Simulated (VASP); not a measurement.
LiBr in VASP: convergence with ENCUT

Input of the first run (ENCUT 200 eV); the others differ in this setting and in those tied to it:

Contents of INCAR:

```
SYSTEM = LiBr
PREC     = Accurate       ! precision mode
ENCUT    = 200            ! plane-wave cutoff, eV
EDIFF    = 1E-6           ! SCF threshold, eV
ISMEAR   = 0              ! smearing method
SIGMA    = 0.02           ! smearing width, eV
LREAL    = .False.        ! projectors in reciprocal space
LASPH    = .True.         ! aspherical terms in the spheres
NELM     = 100            ! most SCF steps
ALGO     = Fast           ! electronic algorithm
ISIF     = 2              ! what is computed and relaxed
LWAVE    = .False.        ! write WAVECAR
LCHARG   = .False.        ! write CHGCAR
GGA      = PS             ! functional
```

KPOINTS

```
regular mesh
0
Gamma
  6 6 6
  0 0 0
```

Contents of POSCAR:

```
LiBr
1.0
    0.0000000000      2.7506500000      2.7506500000
    2.7506500000      0.0000000000      2.7506500000
    2.7506500000      2.7506500000      0.0000000000
Br Li
1 1
Direct
    0.5053660000      0.4960000000      0.4949620000
    0.0056760000      0.0018350000     -0.0022980000
```

Potentials or basis: VASP PAW PBE potentials, release 64 (Br_GW, Li_sv_GW).

Command:

```bash
$ cat potpaw_PBE.64/Br_GW/POTCAR potpaw_PBE.64/Li_sv_GW/POTCAR > POTCAR
$ mpirun -np 1 vasp_std > vasp.out
```

The cell isn't the ideal one: atoms moved at random, drawn with an rms of 0.02 Å.

Hardware: 1 thread of AMD EPYC 9R45 (Zen 5), on a shared host.

Question: The values tried are 200 eV, 250 eV, 300 eV, 350 eV, 400 eV, 450 eV, 500 eV, 600 eV, 800 eV, loosest first. From which on does the gap on the mesh stay within 0.01 eV of the tightest run that finished?

Answer: From 400 eV on.

```
 ENCUT  energy less the tightest run, at zero smearing (meV/atom)  largest force (eV/Å)  gap on the mesh (eV)  SCF cycles  CPU time (s)  peak memory (GiB)
200 eV                                                    3438.25                 0.034                 5.032          12           6.2               0.09
250 eV                                                    1339.51                 0.020                 4.962          12           7.6                0.1
300 eV                                                     422.68                 0.016                 4.781          11            10               0.12
350 eV                                                     117.24                 0.015                 4.776          12            11               0.12
400 eV                                                      26.32                 0.016                 4.760          12            18               0.14
450 eV                                                       3.65                 0.016                 4.753          12            18               0.15
500 eV                                                       0.24                 0.016                 4.750          12            19               0.15
600 eV                                                       0.03                 0.016                 4.749          12            25               0.19
800 eV                                                       0.00                 0.015                 4.750          12            40               0.25
```

Against the tightest run, the energy stays within 1 meV/atom from 500 eV on; the largest force stays within 0.005 eV/Å from 250 eV on. The tightest run that finished is the yardstick and may itself not be fully converged.

Caveat, for the tightest run too: the PAW data sets were made with another functional, which shifts forces and pressure a little.
